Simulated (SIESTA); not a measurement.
**WO3 under changes of volume**

One of the cells (13.832 Å³/atom); the others are scaled copies at fixed shape and fractional positions:

```
W O
1.0
     5.30310    0.00000    0.00000
     0.00000    5.30310    0.00000
     0.00000    0.00000    3.93480
W O
2 6
Direct
  0.00000 0.50000 0.06640
  0.50000 0.00000 0.93360
  0.00000 0.50000 0.50600
  0.50000 0.00000 0.49400
  0.25000 0.25000 0.00000
  0.75000 0.25000 0.00000
  0.75000 0.75000 0.00000
  0.25000 0.75000 0.00000
```

```yaml
Program: SIESTA 5.4.2
Functional: PBEsol
Potentials_or_basis: PseudoDojo 0.4 standard (PBEsol files)
Basis: DZP (energy shift 0.003 Ry; two zetas on semicore shells)
Grid_cutoff: 800 Ry
Energy_shift: 0.003 Ry
k_mesh: 4 × 4 × 5
Occupations: fermi-dirac, width 0.05 eV
Spin: no spin polarisation
```

```csv
volume (Å³/atom),energy over the lowest point (meV/atom),pressure (GPa),gap on the mesh (eV),largest force (eV/Å)
13.002,118.94,29.3,0.33,3.665
13.279,74.51,22.3,0.32,3.003
13.556,41.53,16.0,0.30,2.377
13.832,18.75,10.4,0.29,1.793
14.109,?,?,?,?
14.386,0.00,0.8,0.25,0.743
14.662,2.24,-3.3,0.24,0.271
```

**Question.** What does the run at 14.109 Å³/atom give?

**Answer.** Energy over the lowest point 5.22 meV/atom; pressure 5.4 GPa; gap on the mesh 0.27 eV; largest force 1.254 eV/Å.

Worked out: A Birch-Murnaghan fit of order 3 (a polynomial in V^(-2/3)) to the other rows has its minimum at 14.44 Å³/atom with B0 = V·E''(V) = 222 GPa and B' = 4.4 at fixed shape and positions, which overstates the stiffness. It gives 5.22 meV/atom at 14.109 Å³/atom, against the run's 5.22, and -dE/dV = 5.4 GPa, against 5.4. A straight line through the other rows of the gap, of slope -0.785 eV per unit of ln V, gives 0.27 eV, against the run's 0.27.

Energies are extrapolated to zero smearing.

Caveats: short orbitals over semicore shells can move pressures by several GPa; spin-orbit coupling is left out, which moves the levels of the heavy elements; an odd mesh through Γ misses points on the zone boundary, where band edges often lie; the cell was measured hot, at 1200 K; the basis of atomic orbitals isn't converged, which shifts pressures, moduli and gaps; forces of over 1 eV/Å show positions far from the minimum, so gaps and moduli don't describe the material at rest (some runs).

Time and hardware: 7 timed runs behind this (PBEsol single point; inputs of 8 atoms) took 2.4 to 3.3 min of wall time each (median 2.5 min), on one thread of Intel Xeon Platinum 8375C (Ice Lake). Launch command of the longest: `siesta WO3.fdf > WO3.out 2>&1`. The hosts were shared with other jobs, which can slow a run.
